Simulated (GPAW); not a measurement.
Zn:

```
CELL_PARAMETERS angstrom
0.00000 1.96478 1.96478
1.96478 0.00000 1.96478
1.96478 1.96478 0.00000
ATOMIC_POSITIONS crystal
Zn 0.00000 0.00000 0.00000
```

This isn't the form of Zn at room conditions, which is hcp.

```yaml
Program: GPAW 26.7.0
Task: relaxation of cell and atoms
Functional: r2SCAN
Potentials_or_basis: GPAW PAW data sets (gpaw-data 1.2.1)
Cutoff: 600 eV
Basis: pw
k_mesh: 10 × 10 × 10
Occupations: fermi-dirac, width 0.05 eV
Spin: no spin polarisation
```

At the start: pressure -4.4 GPa; volume 15.17 Å³/atom.

Q: How do energy, volume and symmetry change on relaxing?

A: Over 4 steps the energy falls by 12.9 meV/atom and the volume is 14.32 Å³/atom (-5.6 %); space group Fm-3m (No. 225, to 0.05 Å).

The path:
| step | energy change (eV) | largest force (eV/Å) | pressure (GPa) | volume (Å³) |
| --- | --- | --- | --- | --- |
| 1 | 0.0000 | 0.0000 | -4.43 | 15.17 |
| 2 | -0.0065 | 0.0000 | -3.21 | 14.90 |
| 3 | -0.0128 | 0.0000 | 0.37 | 14.25 |
| 4 | -0.0129 | 0.0000 | -0.03 | 14.32 |

Final structure:
```cif
data_structure
_symmetry_space_group_name_H-M 'P 1'
_symmetry_Int_Tables_number 1
_cell_length_a 2.7255
_cell_length_b 2.7255
_cell_length_c 2.7255
_cell_angle_alpha 60.000
_cell_angle_beta 60.000
_cell_angle_gamma 60.000
_cell_volume 14.32
loop_
_atom_site_label
_atom_site_type_symbol
_atom_site_fract_x
_atom_site_fract_y
_atom_site_fract_z
_atom_site_occupancy
Zn1 Zn 0.00000 0.00000 0.00000 1
```

Caveat: the real-space grid changes only in steps as the cell moves; the PAW data sets were made with another functional, which shifts forces and pressure a little.

The r2SCAN cell relaxation behind this needed 74 s of wall time on one thread of Arm Neoverse V2. The host was shared with other jobs.
